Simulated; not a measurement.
# AgCl: what the functional changes, part 2 of 2

Aim: hold the geometry of AgCl and change the functional (LDA, PBEsol, r²SCAN), with LAPW and PAW, to see how pressure and electronic structure move. Some runs scale the volume too.

Several functionals; a database cell (COD). The steps go on from the part before.

## 6. r²SCAN, LAPW

Contents of input.yaml:

```yaml
crystal:
  lattice:
    - [0.0, 2.77315, 2.77315]
    - [2.77315, 0.0, 2.77315]
    - [2.77315, 2.77315, 0.0]
  atoms:
    - { symbol: Ag, position: [0.5, 0.5, 0.5] }
    - { symbol: Cl, position: [0.0, 0.0, 0.0] }
kpoints:
  mp_grid: { grid: [9, 9, 9] }
  band_path:
    path:
      - [0.0, 0.0, 0.0]
      - [0.5, 0.0, 0.5]
      - [0.625, 0.25, 0.625]
      - [0.375, 0.375, 0.75]
      - [0.0, 0.0, 0.0]
      - [0.5, 0.5, 0.5]
      - [0.5, 0.25, 0.75]
      - [0.5, 0.0, 0.5]
    npoints: 5
scf:
  occupations: { method: fermi_dirac, width: 0.01 }
hamiltonian:
  xc: r2scan
  pseudopotentials: { kind: all_electron, lapw: { basis_error: 0.0005 } }
output:
  forces: true
  stress: true
  eigenvalues: true
```

Launch:

```sh
$ dft run input.yaml --threads 1 --pin off --max-ram 2048MiB --backend cpu --events-out ev --progress --plain --runs-dir out
```

Output (excerpt; [...] marks lines left out):

```text
LAPW: plane waves up to 7.724 Å⁻¹, error target 5.0e-4 eV per atom; small_component_spin mean_spin; Cl in spheres of 1.246 Å, 15 of its electrons in bands, Dirac shells []; Ag in spheres of 1.527 Å, 19 of its electrons in bands, Dirac shells []
[...]
Pseudopotentials: kind: all_electron
Pseudopotential: Ag, LAPW, valence charge 19, Koelling and Harmon's equation, gaussian nucleus
Pseudopotential: Cl, LAPW, valence charge 15, Koelling and Harmon's equation, gaussian nucleus
Functional definition: r2SCAN
[...]
Crystal: 2 atoms, lattice volume = 42.653 Å³
Basis set: ecut = 227.29345913032805 eV, 331 PW (Γ), exchange–correlation at level 3
Bands: 21, of which v1, the nominal top of the filled ones, is band 17 counted from 1 (16 counted from 0)
Symmetry: 48 space group operations
Space group: Fm-3m (ITA 225), of the structure as read, at distance tolerance 3.5e-5 Å
k-points: 35 of 729
[...]
the basis was enlarged: its passes take 942.9 KiB over the memory plan, 1 of 1 planned eigensolver slots
[...]
SCF iter   7: F=-157240.530499 eV  HF=-157240.530499 eV  |F-HF|=2.13e-8  |Δ(HF+E_count)|=   8.23e-6  Δρ=3.22e-6  dr2=2.02e-9  dr2_τ=9.60e-9  ethr=1.50e-9  ⟨swp⟩=3.0  Hψ=2450  notcnv=0
[...]
NSCF: frozen V_eff on 36 k-points
SCF converged after 7 iterations
Free energy (F): -157240.530499 eV
[...]
E sigma→0 (E₀):  -157240.530499 eV
Fermi energy:    9.426658 eV
[...]
--- Forces (eV/Å), atoms counted from 1 ---
  atom   1  Ag     0.00000000    -0.00000000    -0.00000000
  atom   2  Cl    -0.00000000     0.00000000     0.00000000
[...]
--- Stress (GPa, compression-positive) ---
       -0.023166       0.000000       0.000000
        0.000000      -0.023166       0.000000
        0.000000       0.000000      -0.023166
  P = ⅓ Tr σ = -0.0232 GPa (-0.232 kbar)
--- Band table (eV; the first three rows and the last of 35) ---
[... band rows left out ...]
[...]
```

Run time: 7.9 s. Hardware: 1 thread, shared host.

In short: pressure -0.02 GPa; gap 1.48 eV, indirect from L to Γ.

## 7. r²SCAN, PAW

Edit input.yaml of step 6 so:

```diff
@@ -25,3 +25,3 @@
   xc: r2scan
-  pseudopotentials: { kind: all_electron, lapw: { basis_error: 0.0005 } }
+  pseudopotentials: { kind: paw }
 output:
@@ -30 +30,2 @@
   eigenvalues: true
+  efg: { contact_densities: true }
```

Launch:

```sh
$ dft run input.yaml --threads 1 --pin off --max-ram 2048MiB --backend cpu --events-out ev --progress --plain --runs-dir out
```

Output (excerpt; [...] marks lines left out):

```text
Ag: output.efg is read without spin–orbit coupling, which moves field gradients at and beside such atoms by some per cent and up to a factor of two; PAW files take it under magnetization.noncollinear and magnetization.spin_orbit
[...]
[... 1 set-up line as earlier in the session ...]
Pseudopotential: Ag, paw, valence charge 19, recommended cutoff 500 eV (meta_gga)
Pseudopotential: Cl, paw, valence charge 7, recommended cutoff 500 eV (meta_gga)
[... 1 set-up line as earlier in the session ...]
[...]
Crystal: 2 atoms, lattice volume = 42.653 Å³
Basis set: ecut = 500 eV, 1067 PW (Γ), exchange–correlation on 120×120×120 points (64 copies of the dense FFT grid, shifted against one another)
Bands: 17, of which v1, the nominal top of the filled ones, is band 13 counted from 1 (12 counted from 0)
[... 2 set-up lines as earlier in the session ...]
[...]
  atom   1  Ag     0.00000000    -0.00000000    -0.00000000
  atom   2  Cl    -0.00000000     0.00000000     0.00000000
[...]
--- Stress (GPa, compression-positive) ---
       -0.033919       0.000000       0.000000
       -0.000000      -0.033919       0.000000
        0.000000       0.000000      -0.033919
  P = ⅓ Tr σ = -0.0339 GPa (-0.339 kbar)
--- PAW observables at the nuclei: V_zz in 10²¹ V/m², potentials from the cell's mean, atoms counted from 1 ---
  atom   1  Ag V_zz =    +0.000000   η = 0.0000   by run symmetry: forbidden
            electrostatic potential = -7475.554068 V   contact ρ = 947705.938446 e/Å³
  atom   2  Cl V_zz =    +0.000000   η = 0.0000   by run symmetry: forbidden
            electrostatic potential = -1777.254805 V   contact ρ = 24062.716833 e/Å³
--- Band table (eV; the first three rows and the last of 35) ---
  k-point 0: bands = ["-84.2839", "-46.9703", "-46.9703", "-46.9703", "-7.9783", "5.3371", "5.3371", "5.3371", "5.3844", "5.3844", "5.3844", "5.3929", "5.3929", "9.2654", "18.9883", "18.9883", "18.9883"]
[...]
```

Wall time 4.5 s (1 thread, shared host).

Result: pressure -0.03 GPa; gap 1.48 eV, indirect from L to Γ.

## 8. r²SCAN, LAPW, volume × 0.96

Contents of input.yaml:

```yaml
crystal:
  lattice:
    - [0.0, 2.7356704056, 2.7356704056]
    - [2.7356704056, 0.0, 2.7356704056]
    - [2.7356704056, 2.7356704056, 0.0]
  atoms:
    - { symbol: Ag, position: [0.5, 0.5, 0.5] }
    - { symbol: Cl, position: [0.0, 0.0, 0.0] }
kpoints:
  mp_grid: { grid: [9, 9, 9] }
scf:
  occupations: { method: fermi_dirac, width: 0.01 }
hamiltonian:
  xc: r2scan
  pseudopotentials: { kind: all_electron, lapw: { basis_error: 0.0005 } }
output:
  forces: true
  stress: true
  eigenvalues: true
```

Launch:

```sh
$ dft run input.yaml --threads 1 --pin off --max-ram 2048MiB --backend cpu --events-out ev --progress --plain --runs-dir out
```

Output (excerpt; [...] marks lines left out):

```text
LAPW: plane waves up to 7.831 Å⁻¹, error target 5.0e-4 eV per atom; small_component_spin mean_spin; Cl in spheres of 1.227 Å, 15 of its electrons in bands, Dirac shells []; Ag in spheres of 1.509 Å, 19 of its electrons in bands, Dirac shells []
[...]
[... 4 set-up lines as earlier in the session ...]
[...]
Crystal: 2 atoms, lattice volume = 40.947 Å³
Basis set: ecut = 233.65968591573102 eV, 331 PW (Γ), exchange–correlation at level 3
Bands: 21, of which v1, the nominal top of the filled ones, is band 17 counted from 1 (16 counted from 0)
[... 1 set-up line as earlier in the session ...]
Space group: Fm-3m (ITA 225), of the structure as read, at distance tolerance 3.4e-5 Å
k-points: 35 of 729
[...]
the basis was enlarged: its passes take 1.2 MiB over the memory plan, 1 of 1 planned eigensolver slots
[...]
SCF iter   7: F=-157240.519094 eV  HF=-157240.519094 eV  |F-HF|=2.03e-8  |Δ(HF+E_count)|=   1.14e-5  Δρ=3.27e-6  dr2=2.19e-9  dr2_τ=9.98e-9  ethr=1.72e-9  ⟨swp⟩=3.0  Hψ=2441  notcnv=0
[...]
SCF converged after 7 iterations
Free energy (F): -157240.519094 eV
[...]
E sigma→0 (E₀):  -157240.519094 eV
Fermi energy:    10.176949 eV
[...]
--- Forces (eV/Å), atoms counted from 1 ---
  atom   1  Ag     0.00000000     0.00000000     0.00000000
  atom   2  Cl    -0.00000000     0.00000000     0.00000000
[...]
--- Stress (GPa, compression-positive) ---
        2.259781      -0.000000      -0.000000
       -0.000000       2.259781       0.000000
       -0.000000       0.000000       2.259781
  P = ⅓ Tr σ = 2.2598 GPa (22.598 kbar)
--- Band table (eV; the first three rows and the last of 35) ---
[... band rows left out ...]
[...]
```

Wall time 6.2 s (1 thread, shared host).

In short: pressure 2.26 GPa; gap on the k mesh 1.53 eV (an odd mesh misses the zone boundary).

## 9. r²SCAN, PAW, volume × 0.96

Edit input.yaml of step 8 so:

```diff
@@ -14,3 +14,3 @@
   xc: r2scan
-  pseudopotentials: { kind: all_electron, lapw: { basis_error: 0.0005 } }
+  pseudopotentials: { kind: paw }
 output:
@@ -19 +19,2 @@
   eigenvalues: true
+  efg: { contact_densities: true }
```

Launch:

```sh
$ dft run input.yaml --threads 1 --pin off --max-ram 2048MiB --backend cpu --events-out ev --progress --plain --runs-dir out
```

Output (excerpt; [...] marks lines left out):

```text
Ag: output.efg is read without spin–orbit coupling, which moves field gradients at and beside such atoms by some per cent and up to a factor of two; PAW files take it under magnetization.noncollinear and magnetization.spin_orbit
[...]
[... 4 set-up lines as earlier in the session ...]
[...]
Crystal: 2 atoms, lattice volume = 40.947 Å³
Basis set: ecut = 500 eV, 1037 PW (Γ), exchange–correlation on 120×120×120 points (64 copies of the dense FFT grid, shifted against one another)
Bands: 17, of which v1, the nominal top of the filled ones, is band 13 counted from 1 (12 counted from 0)
[... 2 set-up lines as earlier in the session ...]
[...]
  atom   1  Ag     0.00000000    -0.00000000    -0.00000000
  atom   2  Cl    -0.00000000     0.00000000     0.00000000
[...]
--- Stress (GPa, compression-positive) ---
        2.248118      -0.000000       0.000000
        0.000000       2.248118      -0.000000
        0.000000       0.000000       2.248118
  P = ⅓ Tr σ = 2.2481 GPa (22.481 kbar)
--- PAW observables at the nuclei: V_zz in 10²¹ V/m², potentials from the cell's mean, atoms counted from 1 ---
  atom   1  Ag V_zz =    -0.000000   η = 0.0000   by run symmetry: forbidden
            electrostatic potential = -7476.191893 V   contact ρ = 947708.510683 e/Å³
  atom   2  Cl V_zz =    +0.000000   η = 0.0000   by run symmetry: forbidden
            electrostatic potential = -1777.849192 V   contact ρ = 24062.699910 e/Å³
--- Band table (eV; the first three rows and the last of 35) ---
  k-point 0: bands = ["-83.7076", "-46.3944", "-46.3944", "-46.3944", "-7.5540", "5.8750", "5.8750", "5.8750", "5.9189", "5.9189", "5.9189", "5.9326", "5.9326", "9.9818", "19.6755", "19.6755", "19.6755"]
[...]
```

Run time: 4 s. Hardware: 1 thread, shared host.

Result: pressure 2.25 GPa; gap on the k mesh 1.53 eV (an odd mesh misses the zone boundary).

## 10. Functionals side by side

| run | pressure (GPa) | gap on the k mesh (eV) | SCF cycles, all passes |
| --- | --- | --- | --- |
| LDA, LAPW | -5.57 | 0.66 | 7 |
| LDA, PAW | -5.57 | 0.66 | 7 |
| PBEsol, LAPW | -2.64 | 0.78 | 7 |
| PBEsol, PAW | -2.64 | 0.78 | 6 |
| r²SCAN, LAPW | -0.02 | 1.52 | 7 |
| r²SCAN, PAW | -0.03 | 1.52 | 7 |
| r²SCAN, LAPW, volume × 0.96 | 2.26 | 1.53 | 7 |
| r²SCAN, PAW, volume × 0.96 | 2.25 | 1.53 | 7 |

Highest filled and lowest empty level at the labelled points (eV from each run's valence-band top):

| point | LDA top | LDA bottom | PBEsol top | PBEsol bottom | r²SCAN top | r²SCAN bottom |
| --- | --- | --- | --- | --- | --- | --- |
| Γ | -2.31 | 0.62 | -2.33 | 0.73 | -2.39 | 1.48 |
| X | -1.94 | 2.08 | -1.90 | 2.23 | -1.86 | 2.98 |
| U | -1.08 | 3.34 | -1.06 | 3.48 | -1.05 | 4.20 |
| K | -1.08 | 3.34 | -1.06 | 3.48 | -1.05 | 4.20 |
| Γ | -2.31 | 0.62 | -2.33 | 0.73 | -2.39 | 1.48 |
| L | 0.00 | 3.95 | 0.00 | 4.03 | 0.00 | 4.74 |
| W | -1.25 | 3.97 | -1.21 | 4.09 | -1.14 | 4.77 |
| X | -1.94 | 2.08 | -1.90 | 2.23 | -1.86 | 2.98 |

## 11. Summary of results

The summary covers parts 1 to 2.

| quantity | value |
| --- | --- |
| pressure, LDA (LAPW) | -5.57 GPa |
| pressure, PBEsol (LAPW) | -2.64 GPa |
| pressure, r²SCAN (LAPW) | -0.02 GPa |
| pressure, r²SCAN, LAPW, volume × 0.96 | 2.26 GPa |
| gap, LDA | 0.62 eV |
| gap, PBEsol | 0.73 eV |
| gap, r²SCAN | 1.48 eV |

LAPW pressures run LDA (-5.6 GPa) < PBEsol (-2.6 GPa) < r²SCAN (0.0 GPa); a lower pressure means a smaller equilibrium volume. Gaps: LDA 0.62, PBEsol 0.73, r²SCAN 1.48 eV. These are Kohn-Sham gaps; semilocal ones mostly lie below the measured gap. For LDA: Against the measured gap of AgCl, 3.249 eV (indirect; a printed reference work, data compilation), the calculated 0.62 eV is off by -81.1 %. So large a miss can be the level of theory's own, or it may mean another phase, state or a wrong row. Semilocal functionals fall short of gaps. The calculation has no temperature and no excitons, and leaves out spin-orbit coupling. The other levels miss it by -77 % (PBEsol), -54 % (r²SCAN). A straight line through the two r²SCAN volumes puts zero pressure near 21.32 Å³/atom. Over the pairs set side by side here (LDA, PBEsol, r²SCAN, r²SCAN), PAW stays within 0.01 GPa of LAPW.
